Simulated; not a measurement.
Crystal: CsCaF3.

```xyz
5
Lattice="4.5205 0.0000 0.0000 0.0000 4.5205 0.0000 0.0000 0.0000 4.5205" Properties=species:S:1:pos:R:3 pbc="T T T"
Cs    0.0000    0.0000    0.0000
Ca    2.2603    2.2603    2.2603
F     2.2603    2.2603    0.0000
F     2.2603    0.0000    2.2603
F     0.0000    2.2603    2.2603
```

The cell comes from a database or a generator and needn't be the stable form of this composition.

Base run:

```yaml
Program: an electronic-structure code
Functional: PBEsol
Potentials_or_basis: built-in PAW
Cutoff: "420 eV (not typed: the program's choice for these potentials)"
k_mesh: 6 × 6 × 6
Occupations: fermi-dirac, width 0.05 eV
Spin: no spin polarisation
```

Its results: band gap on the k mesh 6.98 eV, indirect (least direct gap 7.01 eV); pressure -0.9 GPa.

Question: The run is repeated on the same cell with these changes: functional from PBEsol to r2SCAN; cutoff from 420 eV (not typed: the program's choice for these potentials) to 500 eV (not typed: the program's choice for these potentials). What comes out?

Answer: Band gap on the k mesh 8.03 eV, indirect (least direct gap 8.05 eV); pressure -0.1 GPa.

r2SCAN gives the wider gap, since meta-GGAs in the generalised Kohn-Sham scheme recover part of the derivative discontinuity.

Caveats: spin-orbit coupling is left out, which moves the levels of the heavy elements; the PAW data sets come from PBE, with cores solved anew for the run's functional, which leaves a small shift of forces and pressure.

Wall-clock times with 5 atoms in the input: PBEsol band structure, 1.4 s; r2SCAN band structure, 3.1 s. They ran on 2 threads of AMD EPYC 9R45 (Zen 5). Launch command: `dft run input.yaml --threads 2 --pin off --max-ram 5632MiB --backend cpu --events-out ev --progress --plain --runs-dir out`. This isn't a like-for-like benchmark. The hosts were shared, so the times are rough. The program was a development build.
